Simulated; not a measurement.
CuO:

```
CELL_PARAMETERS angstrom
1.99097 -2.15355 0.00000
1.99097 2.15355 0.00000
0.00000 0.00000 5.15593
ATOMIC_POSITIONS crystal
Cu 0.50000 0.00000 0.00000
Cu 0.00000 0.50000 0.50000
O 0.50000 0.50000 0.25000
O 0.50000 0.50000 0.75000
```

Measurements of this composition are mostly on another form, of space group No. 15.

Base run:

* Program: an electronic-structure code
* Functional: PBEsol
* Potentials or basis: built-in PAW
* Cutoff: 420 eV
* Density cutoff: 1680 eV
* k mesh: 9 × 9 × 5
* Occupations: fermi-dirac, width 0.05 eV
* Spin: no spin polarisation
* Hubbard terms: Cu d U = 5.3 eV

Its results: band gap on the k mesh none (metal or under the smearing width); pressure -3.2 GPa.

Problem. The run is repeated on the same cell with these changes: hubbard terms from Cu d U = 5.3 eV to Cu d U = 4.5 eV. What comes out?

Solution. Band gap on the k mesh none (metal or under the smearing width); pressure -3.7 GPa.

Caveats: the run has no spin polarisation; U without spin polarisation on a metal has little footing; the PAW data sets come from PBE, with cores solved anew for the run's functional, which leaves a small shift of forces and pressure.

Not every run made on this cell is shown here.

Timing: of two timed runs behind this (PBEsol+U band structure; inputs of 4 atoms), the shorter took 7.3 s of wall time and the longer 8.3 s, on 2 threads of Arm Neoverse V1 or Arm Neoverse V2. The hosts were shared, so the times are rough. The program was a development build.
